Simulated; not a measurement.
**A point defect in Te₂Mo**

Method: DFT PBE+D3(BJ), scalar-relativistic, plane waves, PAW. Settings: 420 eV cutoff, 3×3×2 k-mesh, shifted by half a step, Gaussian smearing of 0.01 eV, collinear spin.

Host crystal, relaxed:

```cif
data_structure
_symmetry_space_group_name_H-M 'P 1'
_symmetry_Int_Tables_number 1
_cell_length_a 3.4970
_cell_length_b 3.4970
_cell_length_c 13.7022
_cell_angle_alpha 90.000
_cell_angle_beta 90.000
_cell_angle_gamma 120.000
_cell_volume 145.11
loop_
_atom_site_label
_atom_site_type_symbol
_atom_site_fract_x
_atom_site_fract_y
_atom_site_fract_z
_atom_site_occupancy
Te1 Te 0.33333 0.66667 0.11737 1
Te2 Te 0.66667 0.33333 0.61742 1
Te3 Te 0.66667 0.33333 0.88263 1
Te4 Te 0.33333 0.66667 0.38258 1
Mo1 Mo 0.33333 0.66667 0.75002 1
Mo2 Mo 0.66667 0.33333 0.24998 1
```

Supercell of 24 atoms, rows in host cell vectors: 2 2 0; 0 -2 0; 0 0 -1. Atoms relax at the host's cell from a start displaced at random by 0.05 Å near the defect, so other minima may exist. The cell is small, so energies carry finite-size errors of tenths of an eV. The host's Kohn–Sham gap is 0.60 eV. Atoms are taken from and returned to the elements' standard states. Charged cells are corrected for image charges with the computed static dielectric tensor (mean 19.4) and aligned with the host's potential at far atoms (alignment terms reach 0.25 eV; the program doubts the alignment in some charges, where it is up to 0.25 eV). No band-filling term is added, and the Fermi level counts from the host's valence band top.

Spin-orbit coupling is left out, which matters for the bands and energies of heavy elements. Starting moments were lost in some runs.

The defect is a foreign atom on a Te site at (0.333, 0.667, 0.117) of the host cell.

| charge | E_f at the valence band top (eV) | over the neutral state (eV) | moment (μB) | largest move (Å) | atoms near the site |
| --- | --- | --- | --- | --- | --- |
| +1 | 2.15 | -0.07 | 0.00 | 0.10 | 2 Mo at 2.64 Å, 1 Mo at 2.65 Å |
| 0 | 2.22 | 0.00 | 0.00 | 0.06 | 3 Mo at 2.63 Å |
| -1 | 2.99 | 0.77 | 0.10 | 0.08 | 2 Mo at 2.61 Å, 1 Mo at 2.62 Å |

Among the charges computed the stable one is +1 at the valence band top, changing to 0 at 0.07 eV. In charge -1 the extra carrier would gain by moving to a band edge of the host, so it isn't bound in the gap. In charge +1, -1 the cell has partly filled bands: a level of the defect may be part filled, the carrier may sit in the host's bands, or levels may cross between the k points, so transitions that involve it are doubtful. Without the alignment that the program doubts, the level (+1/0) would lie at -0.17 eV, outside the gap, so these runs don't decide whether the defect changes charge there. Fractional moments come from partly filled bands of the small cell.

Problem. Which element is it? Judge by the nearest distance in charge 0 and covalent radii.
A. Ti
B. Ca
C. Hf
D. Ba
E. Rb

Solution. A. The nearest neighbour is Mo at 2.63 Å, and the summed covalent radii with Mo are 3.69 Å for Ba, 3.30 Å for Ca, 3.29 Å for Hf, 3.74 Å for Rb, 3.14 Å for Ti, so Ti fits best. Bonds can miss such sums by a tenth of an ångström or more.

Wall time of the runs with 24 atoms in the input, where recorded: PBE+D3(BJ) single point, 3.8 s on 4 threads of Intel Xeon 6975P-C (Granite Rapids); PBE+D3(BJ) relaxation (3 runs), 8.2 to 10 min each on 4 threads of virtual AMD Turin (Zen 5). Launch command: `dft run input.yaml --threads 4 --pin off --max-ram 10240MiB --backend cpu --events-out ev --progress --plain --runs-dir out`. Each time covers all that its run computed. The machines were shared, so the times are rough. The program was a development build.
